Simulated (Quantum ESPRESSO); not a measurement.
# Zr: phonons at P under several settings

```xyz
1
Lattice="-1.8100 1.8100 1.8100 1.8100 -1.8100 1.8100 1.8100 1.8100 -1.8100" Properties=species:S:1:pos:R:3 pbc="T T T"
Zr    0.0000    0.0000    0.0000
```

This isn't the form of Zr at room conditions, which is hcp.

All runs used Quantum ESPRESSO 7.5; k mesh 8 × 8 × 8; relaxed cell; no spin polarisation; cutoff 612 eV; occupations cold, width 0.2 eV.

```csv
level,potentials,volume (Å³/atom)
LDA,GBRV 1.5 LDA,21.27
PBE,GBRV 1.5 PBE,22.92
PBEsol,GBRV 1.5 PBEsol,21.96
RPBE,GBRV 1.5 PBE,23.50
AM05,GBRV 1.5 PBE,22.04
WC,GBRV 1.5 PBE,?
vdW-DF-cx,GBRV 1.5 PBE,22.01
```

Problem. What stands in the row left open?

Solution. Volume 22.04 Å³/atom.

Caveats: the mesh is thin for the phonons of a metal; some modes are imaginary (some runs); the potentials were made for another functional, which shifts forces and pressure (some runs).

For the row left open. Caveat: the mesh is thin for the phonons of a metal; the potentials were made for another functional, which shifts forces and pressure; some modes are imaginary.

Wall time of the runs: WC phonon run, 67 s; RPBE phonon run, 68 s; PBE phonon run, 69 s; LDA phonon run, 69 s; PBEsol phonon run, 70 s; AM05 phonon run, 72 s; vdW-DF-cx phonon run, 5.4 min. They ran on one thread of Arm Neoverse V1. This isn't a like-for-like benchmark. The hosts were shared with other jobs.
